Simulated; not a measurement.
# Does relaxation matter for the field gradients of ZrCl4?

Start: an entry of the Crystallography Open Database (COD).

Space group Pa-3 (No. 205); a = 10.3200 Å.

```
site  Wyckoff  site symmetry       x       y       z
  Zr       8c            .3.  0.1290  0.1290  0.1290
 Cl9       8c            .3.  0.2530  0.2530  0.2530
Cl17      24d              1  0.0090  0.0010  0.2530
```

One atom of each set is listed.

Level of theory: DFT, PBE, plane waves and PAW, scalar-relativistic, 420 eV cutoff, Γ-centred 3×3×3 k-points, Fermi–Dirac smearing 0.02 eV.

The largest force at the start is 2.2 eV/Å. Relaxing the ions at fixed cell moves them by 0.128 Å at most (atom 30, Cl) and 0.112 Å rms.

| site | moved (Å) | first shell before | first shell after | V_zz before (10²¹ V/m²) | η before |
| --- | --- | --- | --- | --- | --- |
| Zr | 0.012 | 4 Cl at 2.22 Å | 4 Cl at 2.32 Å | -0.049 | 0.00 |
| Cl9 | 0.116 | 1 Zr at 2.22 Å | 1 Zr at 2.32 Å | 2.14 | 0.00 |
| Cl17 | 0.128 | 1 Zr at 2.22 Å | 1 Zr at 2.32 Å | 2.19 | 0.18 |

Question: What are V_zz and η after the relaxation?

Answer: 

| site | V_zz after | η after | change of V_zz |
| --- | --- | --- | --- |
| Zr | -1.68 | 0.00 | -1.63 |
| Cl9 | 4.96 | 0.00 | +2.82 |
| Cl17 | 5.12 | 0.04 | +2.93 |

The largest change of V_zz is on Cl17, from 2.19 to 5.12. Small gradients that grow severalfold: Zr (-0.049 to -1.68). In per cent, |V_zz| changes by +131 to +134 on Cl (all sites that start above 0.5).

Without spin–orbit coupling (the program notes it for Zr) the gradients can shift by some per cent, and by up to a factor of two, as the program warns.

Timing: of two timed runs behind this (inputs of 40 atoms), the shorter needed 57 s of wall time and the longer 3.1 min, on one thread of Intel Xeon 6975P-C (Granite Rapids). Launch command: `dft run input.yaml --threads 1 --pin off --max-ram 3072MiB --backend cpu --events-out ev --progress --plain --runs-dir out`. The hosts were shared, and the program was a development build.
